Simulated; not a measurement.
What DFT gives for SbPbClO$_{2}$

```
Pb Sb O Cl
1.0
     5.65583    0.00000    0.00000
     2.82792   -6.18023    0.00000
     0.00000    0.00000   -5.49937
Pb Sb O Cl
2 2 4 2
Direct
  0.38120 0.23760 0.75000
  0.61880 0.76240 0.25000
  0.07950 0.84100 0.75000
  0.92050 0.15900 0.25000
  0.21830 0.00000 0.00000
  0.78170 0.00000 0.50000
  0.78170 0.00000 0.00000
  0.21830 0.00000 0.50000
  0.74580 0.50840 0.75000
  0.25420 0.49160 0.25000
```

The numbers come from plane-wave PAW DFT: PBE, no spin polarisation, 420 eV, 5×5×5 Γ-centred k points, fermi-dirac occupations (width 0.0265 eV). Nothing was relaxed.

**Band edges.** Within 0.7 eV of the edges, the states project mainly on O p (40 %), Cl p (19 %) and Sb s (17 %) below the gap and on Pb p (49 %) and Sb p (21 %) above it.
**Formation energy.** -1.28 eV an atom against the elements' usual phases (free molecules for gases, crystals otherwise, with no correction for O₂ or N₂), so it is bound against them; other compounds may still compete. Relaxing would lower it.
**Stress.** The pressure is 2.2 GPa (compression positive), so with the atoms held at these fractions the cell would first expand; the forces are large, so a full relaxation may end otherwise. The principal stresses 1.4, 1.6, 3.8 GPa differ, so its shape would change too.
**Electronic structure.** The gap is 1.88 eV, direct at the points sampled.
**Contacts.** Sb–O at 2.09 Å: least valence density 0.65 e/Å³ and ELF 0.29 there. O–O at 2.47 Å: least valence density 0.25 e/Å³ and ELF 0.09 there, a closed-shell (ionic or weak) contact. Pb–O at 2.57 Å: least valence density 0.27 e/Å³ and ELF 0.15 there, a closed-shell (ionic or weak) contact. These are pseudo-fields; inside the PAW spheres they differ from the all-electron ones.

Origin: a database entry at a rescaled volume. Caveats: no spin-orbit coupling, which can shift this gap by tenths of an eV.

Timing: the run behind this (10 atoms in its input) took 2.7 min (wall time) on one thread (processor not recorded). The program was a development build.
